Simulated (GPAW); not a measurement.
SnSeS:

```
Sn Se S
1.0
     3.76020    0.00000    0.00000
    -1.88010    3.25643    0.00000
     0.00000    0.00000    6.36403
Sn Se S
1 1 1
Direct
  0.33333 0.66667 0.00765
  0.00000 0.00000 0.75771
  0.66667 0.33333 0.23464
```

The cell comes from a database or a generator and needn't be the stable form of this composition.

Base run:

* Program: GPAW 26.7.0
* Functional: PBEsol
* Potentials or basis: PAW data sets generated in the run's folder for this functional
* Cutoff: 600 eV
* Basis: pw
* k mesh: 8 × 8 × 4
* Occupations: fermi-dirac, width 0.05 eV
* Spin: spin-orbit coupling, no magnetisation

Its results: band gap on the k mesh 0.79 eV, indirect (least direct gap 1.18 eV); pressure -0.9 GPa; largest force 0.027 eV/Å.

Problem. The run is repeated on the same cell with these changes: spin from spin-orbit coupling, no magnetisation to no spin polarisation. What comes out?

Solution. Band gap on the k mesh 0.94 eV, indirect (least direct gap 1.32 eV); pressure -0.9 GPa; largest force 0.027 eV/Å.

Spin-orbit coupling splits the band edges, which narrows the gap.

Caveats: this functional lacks dispersion, which binds the layers, so the pressure and a relaxed spacing across them are unreliable; spin-orbit coupling was added after a scalar SCF, so levels and gaps hold it while energy, forces, pressure and moments don't (some runs); this program's spin-orbit splittings come out too wide for heavy elements (some runs); spin-orbit coupling is left out, which moves the levels of the heavy elements (some runs).

Run times: two timed runs behind this (PBEsol band structure; inputs of 3 atoms) needed 53 s of wall time each, on one thread of AMD EPYC 9R45 (Zen 5). The hosts were shared, so the times are rough.
